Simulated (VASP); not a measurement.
# LaP in VASP: one cell, several levels of theory, part 2 of 2

VASP 6.6.1, plane waves, PAW. The steps go on from the part before.

### 3 Single point with r2SCAN

File INCAR:

```
ENCUT = 520.000000
SIGMA = 0.020000
EDIFF = 1.00e-07
ALGO = Normal
METAGGA = R2SCAN
PREC = Accurate
IBRION = -1
ISIF = 2
ISMEAR = -1
NBANDS = 15
NELM = 120
NSW = 0
LASPH = .TRUE.
LCHARG = .TRUE.
LELF = .TRUE.
LWAVE = .FALSE.
LREAL = .FALSE.
```

File KPOINTS:

```
KPOINTS created by Atomic Simulation Environment
0
Gamma
8 8 8
0 0 0
```

File KPOINTS_OPT:

```
special points
6
Reciprocal
0.0000000000 0.0000000000 0.0000000000 1
0.5000000000 0.0000000000 0.5000000000 1
0.6250000000 0.2500000000 0.6250000000 1
0.3750000000 0.3750000000 0.7500000000 1
0.5000000000 0.5000000000 0.5000000000 1
0.5000000000 0.2500000000 0.7500000000 1
```

File POSCAR:

```
La P
 1.0000000000000000
     0.0000000000000000    2.8627860438999999    3.0374387733999999
     3.0374387733999999    0.0000000000000000    3.0374387733999999
     3.0374387733999999    2.8627860438999999    0.0000000000000000
 La  P
   1   1
Cartesian
  0.0000000000000000  0.0000000000000000  0.0000000000000000
  3.0374387733999999  2.8627860438999999  3.0374387733999999
```

Command:

```bash
$ mpirun -np 1 vasp_std
```

Standard output, without the iteration lines:

```text
POSCAR found type information on POSCAR LaP
 POSCAR found :  2 types and       2 ions
 -----------------------------------------------------------------------------
|                                                                             |
|                                                                             |
|     You enforced a specific xc type in the INCAR file but a different       |
|     I HOPE YOU KNOW WHAT YOU ARE DOING!                                     |
|                                                                             |
 -----------------------------------------------------------------------------

 LDA part: xc-table for (None), standard interpolation
 POSCAR, INCAR and KPOINTS ok, starting setup
 FFT: planning ... GRIDC
 FFT: planning ... GRID_SOFT
 FFT: planning ... GRID
 WAVECAR not read
 entering main loop
 Start KPOINTS_OPT (optional k-point list driver)
k-point batch [1-6\6]
```

OSZICAR, cut to the lines that bear on the results:

```text
N       E                     dE             d eps       ncg     rms          rms(c)
DAV:   1     0.100076082782E+03    0.10008E+03   -0.59566E+03  1786   0.142E+03
DAV:   2    -0.318089901277E+02   -0.13189E+03   -0.11958E+03  2191   0.211E+02
DAV:   3    -0.458362867602E+02   -0.14027E+02   -0.13242E+02  2721   0.102E+02
DAV:   4    -0.465159466408E+02   -0.67966E+00   -0.67699E+00  3170   0.189E+01
DAV:   5    -0.465406349648E+02   -0.24688E-01   -0.24681E-01  2516   0.298E+00    0.508E+00
DAV:   6    -0.422221112615E+02    0.43185E+01   -0.14955E+00  2666   0.816E+00    0.360E+00
DAV:   7    -0.422639868395E+02   -0.41876E-01   -0.85316E-01  3063   0.563E+00    0.178E+00
DAV:   8    -0.422704704784E+02   -0.64836E-02   -0.32538E-01  3052   0.348E+00    0.847E-01
DAV:   9    -0.422632358263E+02    0.72347E-02   -0.59520E-02  2706   0.148E+00    0.269E-01
DAV:  10    -0.422629493461E+02    0.28648E-03   -0.72291E-03  3283   0.600E-01    0.179E-01
[... 9 lines left out ...]
   1 F= -.42263095E+02 E0= -.42262929E+02  d E =-.333238E-03
       N       E                     dE             ncg
DAV:   1     0.239993446347E+04   -0.25053E+04      180
DAV:   2     0.159496500379E+04   -0.80497E+03      241
DAV:   3     0.151825588912E+04   -0.76709E+02      271
DAV:   4     0.151534814670E+04   -0.29077E+01      345
DAV:   5     0.151524639132E+04   -0.10176E+00      224
DAV:   6     0.151523715596E+04   -0.92354E-02      337
DAV:   7     0.151523677284E+04   -0.38312E-03      245
DAV:   8     0.151523674226E+04   -0.30582E-04      330
DAV:   9     0.151523674120E+04   -0.10626E-05      252
DAV:  10     0.151523674110E+04   -0.94878E-07      265
```

OUTCAR, selected sections:

```text
k-points           NKPTS =     59   k-points in BZ     NKDIM =     59   number of bands    NBANDS=     15

   NELECT =      16.0000    total number of electrons

   dimension x,y,z NGX =    32 NGY =   32 NGZ =   32
   dimension x,y,z NGXF=    64 NGYF=   64 NGZF=   64

  energy-cutoff  :      520.00
  volume of cell :       52.82
      direct lattice vectors                 reciprocal lattice vectors
     0.000000000  2.862786044  3.037438773    -0.164612372  0.174655036  0.164612372
     3.037438773  0.000000000  3.037438773     0.164612372 -0.174655036  0.164612372
     3.037438773  2.862786044  0.000000000     0.164612372  0.174655036 -0.164612372

 k-points in reciprocal lattice and weights: KPOINTS created by Atomic Simulation Env
   0.00000000  0.00000000  0.00000000       0.002
   0.12500000  0.00000000  0.00000000       0.016
   0.25000000  0.00000000  0.00000000       0.016
   0.37500000  0.00000000  0.00000000       0.016
   0.50000000  0.00000000  0.00000000       0.008
   0.12500000  0.12500000  0.00000000       0.008
   0.25000000  0.12500000  0.00000000       0.031
   0.37500000  0.12500000 -0.00000000       0.031
[... 51 more k-points ...]

 E-fermi :   6.8891

 k-point     1 :       0.0000    0.0000    0.0000
  band No.  band energies     occupation
      1     -25.9503      2.00000
      2      -9.0789      2.00000
      3      -9.0278      2.00000
      4      -9.0278      2.00000
      5      -2.9077      2.00000
      6       6.7519      1.99791
      7       6.7519      1.99791
      8       7.0313      0.00163
      9       8.6324      0.00000
     10       8.6324      0.00000
     11       9.1658      0.00000
     12       9.4928      0.00000
     13       9.6270      0.00000
     14      10.0308      0.00000
     15      10.6842      0.00000

 k-point     2 :       0.1250    0.0000    0.0000
  band No.  band energies     occupation
      1     -25.9413      2.00000
      2      -9.1926      2.00000
      3      -9.0561      2.00000
      4      -9.0407      2.00000
      5      -2.6663      2.00000
      6       6.1192      2.00000
      7       6.2918      2.00000
      8       6.4864      2.00000
      9       8.7865      0.00000
     10       8.9056      0.00000
     11       9.2604      0.00000
     12       9.9192      0.00000
     13      10.0460      0.00000
     14      10.2471      0.00000
     15      10.6945      0.00000

 k-point     3 :       0.2500    0.0000    0.0000
  band No.  band energies     occupation
      1     -25.9194      2.00000
      2      -9.4952      2.00000
      3      -9.0714      2.00000
      4      -9.0672      2.00000
      5      -2.0833      2.00000
      6       4.9536      2.00000
      7       5.5716      2.00000
      8       5.6538      2.00000
      9       9.0572      0.00000
     10       9.5130      0.00000
     11       9.6770      0.00000
     12      10.3433      0.00000
     13      10.4057      0.00000
     14      10.4975      0.00000
     15      10.7025      0.00000

 k-point     4 :       0.3750    0.0000    0.0000
  band No.  band energies     occupation
      1     -25.8973      2.00000
      2      -9.7692      2.00000
      3      -9.1017      2.00000
      4      -9.0755      2.00000
      5      -1.4697      2.00000
      6       3.9680      2.00000
      7       5.0662      2.00000
      8       5.0770      2.00000
      9       9.5109      0.00000
     10      10.0277      0.00000
     11      10.0798      0.00000
     12      10.4693      0.00000
     13      10.5051      0.00000
     14      10.6035      0.00000
     15      10.7083      0.00000

 k-point     5 :       0.5000    0.0000    0.0000
  band No.  band energies     occupation
      1     -25.8882      2.00000
      2      -9.8755      2.00000
      3      -9.1142      2.00000
      4      -9.0788      2.00000
      5      -1.1929      2.00000
      6       3.5700      2.00000
      7       4.8761      2.00000
      8       4.8899      2.00000
      9       9.8020      0.00000
     10      10.1673      0.00000
     11      10.1932      0.00000
     12      10.4982      0.00000
     13      10.5264      0.00000
     14      10.6307      0.00000
     15      10.7107      0.00000

 k-point     6 :       0.1250    0.1250    0.0000
  band No.  band energies     occupation
      1     -25.9392      2.00000
      2      -9.1490      2.00000
      3      -9.1155      2.00000
      4      -9.0527      2.00000
      5      -2.6638      2.00000
      6       5.5711      2.00000
      7       6.5859      2.00000
      8       6.8562      1.67691
      9       8.2082      0.00000
     10       9.1939      0.00000
     11       9.6576      0.00000
     12       9.6764      0.00000
     13      10.2334      0.00000
     14      10.2480      0.00000
     15      10.6908      0.00000

 k-point     7 :       0.2500    0.1250    0.0000
  band No.  band energies     occupation
      1     -25.9222      2.00000
      2      -9.3761      2.00000
      3      -9.1203      2.00000
      4      -9.0808      2.00000
      5      -2.3061      2.00000
      6       4.8755      2.00000
      7       6.0376      2.00000
      8       6.3289      2.00000
      9       8.2771      0.00000
     10       9.6623      0.00000
     11       9.9423      0.00000
     12      10.1225      0.00000
     13      10.4290      0.00000
     14      10.4368      0.00000
     15      10.6967      0.00000

 k-point     8 :       0.3750    0.1250   -0.0000
  band No.  band energies     occupation
      1     -25.9003      2.00000
      2      -9.6455      2.00000
      3      -9.1311      2.00000
      4      -9.1167      2.00000
      5      -1.8016      2.00000
      6       4.3061      2.00000
      7       5.3222      2.00000
      8       5.5932      2.00000
      9       8.8257      0.00000
     10      10.0257      0.00000
     11      10.1781      0.00000
     12      10.3988      0.00000
     13      10.4957      0.00000
     14      10.5691      0.00000
     15      10.6939      0.00000

[... the tables of k-points 9 to 59 left out ...]

  Total        0.5080414      4.2746488      0.5080414      0.0000000     -0.0000000      0.0000000
  in kB       15.4090452    129.6513574     15.4090452      0.0000000     -0.0000000      0.0000000
  external PRESSURE =      53.4898160 kB  Pullay stress =       0.0000000 kB

 POSITION                                       TOTAL-FORCE (eV/Angst)
 -----------------------------------------------------------------------------------
      0.00000      0.00000      0.00000        -0.000000      0.000000      0.000000
      3.03744      2.86279      3.03744         0.000000     -0.000000      0.000000
 -----------------------------------------------------------------------------------
    total drift:                                0.000000      0.000000     -0.000000

  FREE ENERGIE OF THE ION-ELECTRON SYSTEM (eV)
  ---------------------------------------------------
  free  energy   TOTEN  =       -42.2630952976 eV

  energy  without entropy=      -42.2627620591  energy(sigma->0) =      -42.26292868
```

Hardware: 1 MPI rank of Intel Xeon Platinum 8488C, shared host.

The levels at the points of KPOINTS_OPT are read from vasprun.xml.

Band energies at the special points (eV, zero at the top of v, the last band that the electrons fill by count):

```tsv
point	v−1	v	c	c+1
Γ	-0.28	0.00	1.60	1.60
X	-0.51	-0.51	-0.23	3.31
U	-1.29	-0.90	1.30	3.09
K	-1.44	-1.29	1.42	3.19
L	-2.16	-2.14	2.77	3.14
W	-1.37	-0.92	2.22	2.28
```

r2SCAN: no gap; the band counted as the lowest empty one dips 0.23 eV below the top of the last filled one. Pressure: 5.35 GPa; the forces vanish within 0.01 eV/Å.

The maps below are laid out on this run's own conventional cell (a, b, c = 4.296, 4.296, 5.726 Å).

Density in a lattice plane of the grid's cell (edges 4.30 and 5.73 Å, at 0.000 of the third edge), which holds La and P.

Ten even steps from '0' (-0.50 e/Å³) to '9' (1.72 e/Å³):
```
469853222222235897
999743222222234799
776432222222223467
443322222222222334
333322222222222333
433322222222222333
544332222222223344
555433222222233455
235543222222234553
024543322222334542
235543222222234553
555433222222233455
544332222222223344
433322222222222333
333322222222222333
443322222222222334
776432222222223467
999743222222234799
479853222222235896
038963222222236983
```
Columns run along the first of these edges and rows up along the second, over one cell in 18 and 20 even steps from the bottom left corner. Atoms in the plane (fractional): La at (0.00, 0.00), P at (0.00, 0.50).

ELF in the same plane.

Ten even steps from ' ' (0.04) to '@' (0.87):
```
++**@@@@@@==              ==@@@@@@**
@@@@@@@@##::              ::##@@@@@@
@@@@%%**--                  --**%%@@
++==--..                      ..--==
----::::......          ......::::--
########**++--..      ..--++**######
@@@@@@@@%%##++--..  ..--++##%%@@@@@@
%%%%@@@@@@%%##==..  ..==##%%@@@@@@%%
--++##@@@@@@##==..  ..==##@@@@@@##++
  ::**%%@@@@##==..  ..==##@@@@%%**::
--++##@@@@@@##==..  ..==##@@@@@@##++
%%%%@@@@@@%%##==..  ..==##%%@@@@@@%%
@@@@@@@@%%##++--..  ..--++##%%@@@@@@
########**++--..      ..--++**######
----::::......          ......::::--
++==--..                      ..--==
@@@@%%**--                  --**%%@@
@@@@@@@@##::              ::##@@@@@@
++**@@@@@@==              ==@@@@@@**
..==%%@@@@++..          ..++@@@@%%==
```
Columns run along the first of these edges and rows up along the second, over one cell in 18 and 20 even steps from the bottom left corner. Atoms in the plane (fractional): La at (0.00, 0.00), P at (0.00, 0.50).

Both are smooth fields of the valence electrons: close to the nuclei they are not physical.

The highest ELF values outside the cores: 0.85 in the shell around P, 1.0 Å from P.

### 4 Summary

This closing draws on all 2 parts.

| level | gap (eV) | pressure (GPa) | unnamed code: gap (eV) | unnamed code: pressure (GPa) |
| --- | --- | --- | --- | --- |
| PBE | -0.43 | 4.23 | -0.42 | 4.37 |
| r2SCAN | -0.23 | 5.35 | -0.24 | 5.58 |

A negative gap is an overlap of bands.

What this shows: No gap over 0.02 eV opens at any of these levels. Spin-orbit coupling is left out, though the cell holds La (Z = 57); in an element this heavy it can shift bands and gaps by tenths of an eV. The pressure is highest with r2SCAN (5.3 GPa) and lowest with PBE (4.2 GPa), which orders the cells that they would relax to. The two programs agree on the overlap of the bands within 0.02 eV, far less than the spread between functionals. Datasets and cutoffs are each program's own.

Wall-clock times with 2 atoms in the input: PBE single point, 42 s; r2SCAN single point, 2.4 min. They ran on one MPI rank of Intel Xeon Platinum 8488C. The times give a sense of scale, and aren't a controlled comparison. The machines were shared with other jobs.
